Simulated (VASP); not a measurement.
# NiO2 (C2/m) in VASP: a series of runs

The runs below take NiO2 through single point, with PBEsol+U.

All numbers are computed with VASP 6.6.1; they aren't measurements. Logs are shortened: lines on timing, memory, paths and dates and some standing lists are left out, and cuts for length are marked.

## (1) The structure

The structure is monoclinic, space group C2/m (No. 12). The conventional cell has a = 4.875 Å, b = 2.814 Å, c = 4.802 Å, α = 90.00°, β = 109.55°, γ = 90.00°. Around Ni (site symmetry 2/m) lie 6 O at 1.92 to 1.95 Å. Around O (site symmetry m) lie 3 Ni at 1.92 to 1.95 Å.

## (2) Single point, PBEsol+U, collinear spin, ferromagnetic start

Contents of INCAR:

```
SYSTEM = NiO2
  ALGO = Fast
  EDIFF = 1E-6
  ENCUT = 520
  GGA = PS
  ISIF = 2
  ISMEAR = 0
  ISPIN = 2
  LASPH = .True.
  LCHARG = .False.
  LDAU = .True.
  LDAUJ = 0 0
  LDAUL = 2 -1
  LDAUPRINT = 1
  LDAUTYPE = 2
  LDAUU = 5.5 0
  LMAXMIX = 4
  LORBIT = 11
  LREAL = .False.
  LWAVE = .False.
  MAGMOM = 1 1 0 0 0 0
  NBANDS = 35
  NELM = 150
  PREC = Accurate
  SIGMA = 0.05
```

Contents of KPOINTS:

```
k-points
0
Gamma
  9 9 3
  0 0 0
```

Contents of POSCAR:

```
NiO2
1.0
    2.4376995600     -1.4070497400      0.0000000000
    2.4376995600      1.4070497400      0.0000000000
   -3.2146394200      0.0000000000      9.0506183600
Ni O
2 4
Direct
    0.0000000000      0.0000000000      0.0000000000
    0.0000000000      0.0000000000      0.5000000000
    0.7380000000      0.7380000000      0.1155000000
    0.2620000000      0.2620000000      0.3845000000
    0.7380000000      0.7380000000      0.6155000000
    0.2620000000      0.2620000000      0.8845000000
```

Potentials or basis: VASP PAW PBE potentials, release 64 (Ni, O).

Command:

```bash
$ cat potpaw_PBE.64/Ni/POTCAR potpaw_PBE.64/O/POTCAR > POTCAR
$ mpirun -np 1 vasp_std > vasp.out
```

OUTCAR:

```text
SYSTEM = NiO2
   EDIFF = 1E-6
   ENCUT = 520
   GGA = PS
   ISIF = 2
   ISMEAR = 0
   ISPIN = 2
   LASPH = .True.
   LORBIT = 11
   LREAL = .False.
   NELM = 150
   PREC = Accurate

 ion  position               nearest neighbor table
   1  0.000  0.000  0.000-   3 1.92   3 1.92   6 1.92   6 1.92   3 1.95   6 1.95
   2  0.000  0.000  0.500-   5 1.92   5 1.92   4 1.92   4 1.92   4 1.95   5 1.95
   3  0.738  0.738  0.115-   1 1.92   1 1.92   1 1.95
   4  0.262  0.262  0.385-   2 1.92   2 1.92   2 1.95
   5  0.738  0.738  0.615-   2 1.92   2 1.92   2 1.95
   6  0.262  0.262  0.885-   1 1.92   1 1.92   1 1.95

  Warning from LATTYP: Got some problem with cell dimensions!
  Tried to take original basis but could not verify dimensions!
  LATTYP: Found a base centered monoclinic cell.
 ALAT       =     4.8753991200
 B/A-ratio  =     0.5772039193
 C/A-ratio  =     1.8873796203
 COS(beta)  =    -0.1804834408

  Lattice vectors:

 A1 = (  -2.4376995600,   1.4070497400,   0.0000000000)
 A2 = (  -2.4376995600,  -1.4070497400,   0.0000000000)
 A3 = (   1.6607597000,  -0.0000000000,   9.0506183600)

Analysis of symmetry for initial positions (statically):
=====================================================================
 Subroutine PRICEL returns following result:

  LATTYP: Found a base centered monoclinic cell.
 ALAT       =     4.8753991200
 B/A-ratio  =     0.5772039193
 C/A-ratio  =     0.9850025755
 COS(beta)  =    -0.3346992427
[... 12 lines left out ...]
 Subroutine GETGRP returns: Found  4 space group operations
 (whereof  4 operations were pure point group operations)
 out of a pool of  4 trial point group operations.

The static configuration has the point symmetry C_2h.

Analysis of symmetry for dynamics (positions and initial velocities):
=====================================================================
 Subroutine PRICEL returns following result:

  LATTYP: Found a base centered monoclinic cell.
 ALAT       =     4.8753991200
 B/A-ratio  =     0.5772039193
 C/A-ratio  =     0.9850025755
 COS(beta)  =    -0.3346992427
[... 12 lines left out ...]
 Subroutine GETGRP returns: Found  4 space group operations
 (whereof  4 operations were pure point group operations)
 out of a pool of  4 trial point group operations.

[... 236 lines left out ...]
  o =  0.9880  v = -0.8131  0.5822  0.0000 -0.0000  0.0000  0.0000  0.0000  0.0000  0.0000  0.0000      0.0000  0.0000  0.0000  0.0000  0.0000  0.0000  0.0000  0.0000  0.0000  0.0000
  o =  0.9880  v =  0.0000  0.0000  0.0000  0.0000  0.0000 -0.8131  0.5822  0.0000 -0.0000  0.0000      0.0000  0.0000  0.0000  0.0000  0.0000  0.0000  0.0000  0.0000  0.0000  0.0000
  o =  0.9883  v =  0.0000  0.0000 -0.1590 -0.5895 -0.7920  0.0000  0.0000  0.0000  0.0000  0.0000      0.0000  0.0000  0.0000  0.0000  0.0000  0.0000  0.0000  0.0000  0.0000  0.0000
  o =  0.9883  v =  0.0000  0.0000  0.0000  0.0000  0.0000  0.0000  0.0000 -0.1592 -0.5894 -0.7920      0.0000  0.0000  0.0000  0.0000  0.0000  0.0000  0.0000  0.0000  0.0000  0.0000

 number of electron      43.9999985 magnetization      -0.0000772

 Free energy of the ion-electron system (eV)
  ---------------------------------------------------
  ext. energy  EPLUGINS =         0.00000000
  ---------------------------------------------------
  free energy    TOTEN  =       -30.90062609 eV

  energy without entropy =      -30.90062609  energy(sigma->0) =      -30.90062609

 E-fermi :   2.3884     XC(G=0): -11.2694

 val. band max:        2.1676480274   @ k =   0.1111   0.1111   0.0000
 cond. band min:       3.1990330994   @ k =   0.2222   0.2222   0.0000
 fundamental gap:      1.0313850720
 Fermi energy:         2.3883540265

 spin component 1

 k-point     1 :       0.0000    0.0000    0.0000
  band No.  band energies     occupation
      1     -16.3292      1.00000
      2     -16.0948      1.00000
      3     -14.7036      1.00000
      4     -14.3477      1.00000
      5      -3.9264      1.00000
      6      -3.2185      1.00000
[... 1769 lines left out ...]
     33      17.6440      0.00000
     34      18.1736      0.00000

 [... further k-points ...]

 [bands above 34 left out]

------------------------ aborting loop because EDIFF is reached ----------------------------------------

  FORCE on cell =-STRESS in cart. coord.  units (eV):
  Direction    XX          YY          ZZ          XY          YZ          ZX
  --------------------------------------------------------------------------------------
  -------------------------------------------------------------------------------------
  Total       -8.9455886     -8.4833256     -9.1230237      0.0000000      0.0000000      0.8895854
  in kB     -230.8456128   -218.9166748   -235.4244197      0.0000000      0.0000000     22.9562176
  external PRESSURE =    -228.3955691 kB  Pullay stress =       0.0000000 kB

 VOLUME and BASIS-vectors are now :
 -----------------------------------------------------------------------------
  energy-cutoff  :      520.00
  volume of cell :       62.09
      direct lattice vectors                 reciprocal lattice vectors
     2.437699560 -1.407049740  0.000000000     0.205111412 -0.355353465  0.072852396
     2.437699560  1.407049740  0.000000000     0.205111412  0.355353465  0.072852396
    -3.214639420  0.000000000  9.050618360     0.000000000  0.000000000  0.110489688

 POSITION                                       TOTAL-FORCE (eV/Angst)
 -----------------------------------------------------------------------------------
      0.00000      0.00000      0.00000        -0.000000     -0.000000      0.000000
     -1.60732      0.00000      4.52531        -0.000000     -0.000000      0.000000
      3.22675      0.00000      1.04535         0.217727      0.000000     -2.332009
      0.04133      0.00000      3.47996        -0.217727      0.000000      2.332009
      1.61943      0.00000      5.57066         0.217727      0.000000     -2.332009
     -1.56599      0.00000      8.00527        -0.217727      0.000000      2.332009
 -----------------------------------------------------------------------------------
    total drift:                                0.000000      0.000000     -0.000000

  FREE ENERGIE OF THE ION-ELECTRON SYSTEM (eV)
  ---------------------------------------------------
  free  energy   TOTEN  =       -30.9006260888 eV

  energy  without entropy=      -30.9006260888  energy(sigma->0) =      -30.90062609

 total charge

# of ion       s       p       d       tot
------------------------------------------
    1        0.456   0.684   8.283   9.422
    2        0.456   0.684   8.283   9.422
    3        1.592   3.240   0.000   4.832
    4        1.592   3.240   0.000   4.832
    5        1.592   3.240   0.000   4.832
    6        1.592   3.240   0.000   4.832
--------------------------------------------------
tot          7.279  14.329  16.565  38.174

 magnetization (x)

# of ion       s       p       d       tot
------------------------------------------
    1       -0.000   0.000   0.000   0.000
    2       -0.000   0.000   0.000   0.000
    3        0.000  -0.000   0.000  -0.000
    4        0.000  -0.000   0.000  -0.000
    5        0.000  -0.000   0.000  -0.000
    6        0.000  -0.000   0.000  -0.000
--------------------------------------------------
tot          0.000  -0.001   0.001   0.000
```

OSZICAR:

```text
N       E                     dE             d eps       ncg     rms          rms(c)
DAV:   1     0.435554647104E+03    0.43555E+03   -0.20929E+04  9888   0.153E+03
DAV:   2     0.153549495423E+02   -0.42020E+03   -0.37987E+03 10428   0.380E+02
DAV:   3    -0.376209111790E+02   -0.52976E+02   -0.50750E+02 10817   0.146E+02
[... 16 lines left out ...]
RMM:  20    -0.309005694098E+02   -0.12685E-03   -0.33586E-04 12730   0.156E-01    0.124E-02
RMM:  21    -0.309006076568E+02   -0.38247E-04   -0.74835E-05 12220   0.735E-02    0.919E-03
RMM:  22    -0.309006210493E+02   -0.13393E-04   -0.86307E-05 12414   0.771E-02    0.879E-03
RMM:  23    -0.309006253261E+02   -0.42768E-05   -0.68231E-06 11341   0.213E-02    0.365E-03
RMM:  24    -0.309006260888E+02   -0.76273E-06   -0.75083E-06 11631   0.243E-02
   1 F= -.30900626E+02 E0= -.30900626E+02  d E =-.233866E-11  mag=    -0.0001
```

stdout:

```text
POSCAR found type information on POSCAR NiO
 POSCAR found :  2 types and       6 ions
 scaLAPACK will be used
 -----------------------------------------------------------------------------
|                                                                             |
|                                                                             |
|     You enforced a specific xc type in the INCAR file but a different       |
|     I HOPE YOU KNOW WHAT YOU ARE DOING!                                     |
|                                                                             |
 -----------------------------------------------------------------------------

 LDA part: xc-table for (Slater+PW92), standard interpolation
 POSCAR, INCAR and KPOINTS ok, starting setup
 FFT: planning ... GRIDC
 FFT: planning ... GRID_SOFT
 FFT: planning ... GRID
 WAVECAR not read
 entering main loop
WARNING in EDDRMM: call to ZHEGV failed, returncode =   8  4     32
WARNING in EDDRMM: call to ZHEGV failed, returncode =   8  4     33
```

Wall time 13 min (1 thread of Intel Xeon Platinum 8375C at 2.90GHz (Ice Lake), shared host); peak memory 0.36 GiB.

Results:

```
Free energy                                           : -30.9006 eV
Pressure                                              : -22.8 GPa
Largest force                                         : 2.342 eV/Å
Band gap on the k mesh                                : 1.03 eV
Net moment                                            : 0.00 μB per cell
Valence electrons inside the program's atomic spheres : Ni 9.42; O 4.83
```

Forces in eV/Å, atoms in the order of the input:
```
Ni   0.000  0.000  0.000
Ni   0.000  0.000  0.000
O    0.218  0.000 -2.332
O   -0.218  0.000  2.332
O    0.218  0.000 -2.332
O   -0.218  0.000  2.332
```

Eigenvalues of the final occupation matrices:
| site | spin | trace | eigenvalues |
| --- | --- | --- | --- |
| site 1 d | 1 | 4.16 | 0.60 0.60 0.99 0.99 0.99 |
| site 1 d | 2 | 4.16 | 0.60 0.60 0.99 0.99 0.99 |
| site 2 d | 1 | 4.16 | 0.60 0.60 0.99 0.99 0.99 |
| site 2 d | 2 | 4.16 | 0.60 0.60 0.99 0.99 0.99 |

Caveat: the PAW data sets were made with another functional, which shifts forces and pressure a little; an odd mesh through Γ misses points on the zone boundary, where band edges often lie. The state reached can hang on the start; a lower one may exist.

## (3) Single point, PBEsol+U, collinear spin, antiferromagnetic start

INCAR, as its differences from that of step 2:

```diff
@@ -20,3 +20,3 @@
   LWAVE = .False.
-  MAGMOM = 1 1 0 0 0 0
+  MAGMOM = 1 -1 0 0 0 0
   NBANDS = 35
```

KPOINTS is that of step 2.

POSCAR is that of step 2.

Potentials or basis: VASP PAW PBE potentials, release 64 (Ni, O).

Command:

```bash
$ cat potpaw_PBE.64/Ni/POTCAR potpaw_PBE.64/O/POTCAR > POTCAR
$ mpirun -np 1 vasp_std > vasp.out
```

OUTCAR:

```text
SYSTEM = NiO2
   EDIFF = 1E-6
   ENCUT = 520
   GGA = PS
   ISIF = 2
   ISMEAR = 0
   ISPIN = 2
   LASPH = .True.
   LORBIT = 11
   LREAL = .False.
   NELM = 150
   PREC = Accurate

 ion  position               nearest neighbor table
   1  0.000  0.000  0.000-   3 1.92   3 1.92   6 1.92   6 1.92   3 1.95   6 1.95
   2  0.000  0.000  0.500-   5 1.92   5 1.92   4 1.92   4 1.92   4 1.95   5 1.95
   3  0.738  0.738  0.115-   1 1.92   1 1.92   1 1.95
   4  0.262  0.262  0.385-   2 1.92   2 1.92   2 1.95
   5  0.738  0.738  0.615-   2 1.92   2 1.92   2 1.95
   6  0.262  0.262  0.885-   1 1.92   1 1.92   1 1.95

  Warning from LATTYP: Got some problem with cell dimensions!
  Tried to take original basis but could not verify dimensions!
  LATTYP: Found a base centered monoclinic cell.
 ALAT       =     4.8753991200
 B/A-ratio  =     0.5772039193
 C/A-ratio  =     1.8873796203
 COS(beta)  =    -0.1804834408

  Lattice vectors:

 A1 = (  -2.4376995600,   1.4070497400,   0.0000000000)
 A2 = (  -2.4376995600,  -1.4070497400,   0.0000000000)
 A3 = (   1.6607597000,  -0.0000000000,   9.0506183600)

Analysis of symmetry for initial positions (statically):
=====================================================================
 Subroutine PRICEL returns following result:

  LATTYP: Found a base centered monoclinic cell.
 ALAT       =     4.8753991200
 B/A-ratio  =     0.5772039193
 C/A-ratio  =     0.9850025755
 COS(beta)  =    -0.3346992427
[... 12 lines left out ...]
 Subroutine GETGRP returns: Found  4 space group operations
 (whereof  4 operations were pure point group operations)
 out of a pool of  4 trial point group operations.

The static configuration has the point symmetry C_2h.

Analysis of symmetry for dynamics (positions and initial velocities):
=====================================================================
 Subroutine PRICEL returns following result:

  LATTYP: Found a base centered monoclinic cell.
[... 268 lines left out ...]
  free energy    TOTEN  =       -30.90062590 eV

  energy without entropy =      -30.90062590  energy(sigma->0) =      -30.90062590

 E-fermi :   2.4990     XC(G=0): -11.2694

 val. band max:        2.1676306151   @ k =   0.1111   0.1111   0.0000
 cond. band min:       3.1993462266   @ k =   0.2222   0.2222   0.0000
 fundamental gap:      1.0317156115
 Fermi energy:         2.4990126569

 spin component 1

 k-point     1 :       0.0000    0.0000    0.0000
  band No.  band energies     occupation
      1     -16.3292      1.00000
      2     -16.0948      1.00000
      3     -14.7036      1.00000
      4     -14.3477      1.00000
      5      -3.9265      1.00000
      6      -3.2185      1.00000
[... 1769 lines left out ...]
     33      17.6508      0.00000
     34      18.2348      0.00000

 [... further k-points ...]

 [bands above 34 left out]

------------------------ aborting loop because EDIFF is reached ----------------------------------------

  FORCE on cell =-STRESS in cart. coord.  units (eV):
  Direction    XX          YY          ZZ          XY          YZ          ZX
  --------------------------------------------------------------------------------------
  -------------------------------------------------------------------------------------
  Total       -8.9340059     -8.4715399     -9.1080658      0.0000000      0.0000000      0.8896545
  in kB     -230.5467167   -218.6125386   -235.0384218      0.0000000      0.0000000     22.9580027
  external PRESSURE =    -228.0658924 kB  Pullay stress =       0.0000000 kB

 VOLUME and BASIS-vectors are now :
 -----------------------------------------------------------------------------
  energy-cutoff  :      520.00
  volume of cell :       62.09
      direct lattice vectors                 reciprocal lattice vectors
     2.437699560 -1.407049740  0.000000000     0.205111412 -0.355353465  0.072852396
     2.437699560  1.407049740  0.000000000     0.205111412  0.355353465  0.072852396
    -3.214639420  0.000000000  9.050618360     0.000000000  0.000000000  0.110489688

 POSITION                                       TOTAL-FORCE (eV/Angst)
 -----------------------------------------------------------------------------------
      0.00000      0.00000      0.00000        -0.000000      0.000000      0.000000
     -1.60732      0.00000      4.52531        -0.000000      0.000000      0.000000
      3.22675      0.00000      1.04535         0.217741      0.000000     -2.331588
      0.04133      0.00000      3.47996        -0.217741      0.000000      2.331588
      1.61943      0.00000      5.57066         0.217741      0.000000     -2.331588
     -1.56599      0.00000      8.00527        -0.217741      0.000000      2.331588
 -----------------------------------------------------------------------------------
    total drift:                                0.000000      0.000000     -0.000000

  FREE ENERGIE OF THE ION-ELECTRON SYSTEM (eV)
  ---------------------------------------------------
  free  energy   TOTEN  =       -30.9006258986 eV

  energy  without entropy=      -30.9006258986  energy(sigma->0) =      -30.90062590

 total charge

# of ion       s       p       d       tot
------------------------------------------
    1        0.456   0.684   8.283   9.423
    2        0.456   0.684   8.283   9.423
    3        1.592   3.240   0.000   4.832
    4        1.592   3.240   0.000   4.832
    5        1.592   3.240   0.000   4.832
    6        1.592   3.240   0.000   4.832
--------------------------------------------------
tot          7.279  14.329  16.566  38.174

 magnetization (x)

# of ion       s       p       d       tot
------------------------------------------
    1        0.000   0.000   0.002   0.002
    2       -0.000  -0.000  -0.002  -0.002
    3        0.000  -0.001   0.000  -0.001
    4       -0.000   0.001   0.000   0.001
    5       -0.000   0.001   0.000   0.001
    6        0.000  -0.001   0.000  -0.001
--------------------------------------------------
tot          0.000   0.000   0.000   0.000
```

stdout:

```text
POSCAR found type information on POSCAR NiO
 POSCAR found :  2 types and       6 ions
 scaLAPACK will be used
 -----------------------------------------------------------------------------
|                                                                             |
|                                                                             |
|     You enforced a specific xc type in the INCAR file but a different       |
|     I HOPE YOU KNOW WHAT YOU ARE DOING!                                     |
|                                                                             |
 -----------------------------------------------------------------------------

 LDA part: xc-table for (Slater+PW92), standard interpolation
 POSCAR, INCAR and KPOINTS ok, starting setup
 FFT: planning ... GRIDC
 FFT: planning ... GRID_SOFT
 FFT: planning ... GRID
 WAVECAR not read
 entering main loop
WARNING in EDDRMM: call to ZHEGV failed, returncode =   6  3     33
WARNING in EDDRMM: call to ZHEGV failed, returncode =   8  4     32
WARNING in EDDRMM: call to ZHEGV failed, returncode =   6  3     34
WARNING in EDDRMM: call to ZHEGV failed, returncode =   6  3     33
```

It took 14 min on 1 thread of Intel Xeon Platinum 8375C at 2.90GHz (Ice Lake), shared host; peak memory 0.36 GiB.

What came out:

- Free energy: -30.9006 eV
- Pressure: -22.8 GPa
- Largest force: 2.342 eV/Å
- Band gap on the k mesh: 1.03 eV
- Net moment: 0.00 μB per cell
- Valence electrons inside the program's atomic spheres: Ni 9.42; O 4.83

Forces in eV/Å, atoms in the order of the input:
```
Ni   0.000  0.000  0.000
Ni   0.000  0.000  0.000
O    0.218  0.000 -2.332
O   -0.218  0.000  2.332
O    0.218  0.000 -2.332
O   -0.218  0.000  2.332
```

Eigenvalues of the final occupation matrices:
| site | spin | trace | eigenvalues |
| --- | --- | --- | --- |
| site 1 d | 1 | 4.16 | 0.60 0.60 0.99 0.99 0.99 |
| site 1 d | 2 | 4.16 | 0.60 0.60 0.99 0.99 0.99 |
| site 2 d | 1 | 4.16 | 0.60 0.60 0.99 0.99 0.99 |
| site 2 d | 2 | 4.16 | 0.60 0.60 0.99 0.99 0.99 |

Caveat: the PAW data sets were made with another functional, which shifts forces and pressure a little; an odd mesh through Γ misses points on the zone boundary, where band edges often lie. The state reached can hang on the start; a lower one may exist.
